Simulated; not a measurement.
**Point defect: V on an Al site in AlN**

The calculation used DFT PBE, scalar-relativistic, plane waves, PAW. Run with 420 eV cutoff, 2×2×2 k-mesh, shifted by half a step, Gaussian smearing of 0.01 eV, collinear spin.

Host crystal, relaxed:

```
Al N
1.0
     0.00000    2.20159    2.20159
     2.20159    0.00000    2.20159
     2.20159    2.20159    0.00000
Al N
1 1
Direct
  0.00000 0.00000 0.00000
  0.75000 0.75000 0.75000
```

Supercell of 32 atoms, rows in host cell vectors: 1 -3 1; -3 1 1; 1 1 -3. Atoms relax at the host's cell from a start displaced at random by 0.05 Å near the defect, so other minima may exist. The cell is small, so energies carry finite-size errors of tenths of an eV. The host's Kohn–Sham gap is 3.31 eV.

Defect: V on an Al site at (0.000, 0.000, 0.000) of the host cell, charge 0.

(1) Give the relaxed supercell.

Answers

(1)
```
CELL_PARAMETERS angstrom
-4.40317 4.40317 -4.40317
4.40317 -4.40317 -4.40317
-4.40317 -4.40317 4.40317
ATOMIC_POSITIONS crystal
V 0.50005 0.24933 0.25025
Al 0.24885 0.24919 0.50143
Al 0.99981 0.24922 0.74998
Al 0.75128 0.99811 0.24983
Al 0.75113 0.24911 0.99892
Al 0.49976 0.99828 0.50131
Al 0.24841 0.99782 0.74765
Al 0.99984 0.74918 0.25003
Al 0.99766 0.99788 0.99863
Al 0.75078 0.75166 0.50094
Al 0.49982 0.74929 0.75002
Al 0.24880 0.50056 0.24992
Al 0.24853 0.74684 0.99861
Al 0.00212 0.50012 0.50094
Al 0.75085 0.50024 0.75253
Al 0.49976 0.50046 0.99899
N 0.49992 0.99062 0.24997
N 0.24929 0.99874 0.49883
N 0.00050 0.00038 0.75062
N 0.75032 0.74845 0.24996
N 0.74877 0.99874 0.99946
N 0.49980 0.74852 0.50045
N 0.25093 0.74989 0.75062
N 0.99906 0.49963 0.24996
N 0.00058 0.74991 0.00123
N 0.75836 0.50781 0.50866
N 0.49981 0.49974 0.74931
N 0.24143 0.24923 0.25002
N 0.24929 0.49795 0.99943
N 0.99911 0.24916 0.50042
N 0.75034 0.24924 0.74930
N 0.49975 0.24912 0.99152
```
Around the defect: 4 N at 1.97 Å. The run ended with a moment of 2.00 μB, which may not be the ground spin state.

This zinc-blende form isn't the usual stable structure of the compound.

Wall time of the runs with 32 atoms in the input, where recorded: PBE single point, 1.1 s on 4 threads of AMD EPYC 9R45 (Zen 5); PBE relaxation (3 runs), 60 s to 2.7 min each on 4 threads of Arm Neoverse V1. Launch command: `dft run input.yaml --threads 4 --pin off --max-ram 10240MiB --backend cpu --events-out ev --progress --plain --runs-dir out`. The times give a sense of scale, and aren't a controlled comparison. The machines were shared, so the times are rough. The program was a development build.
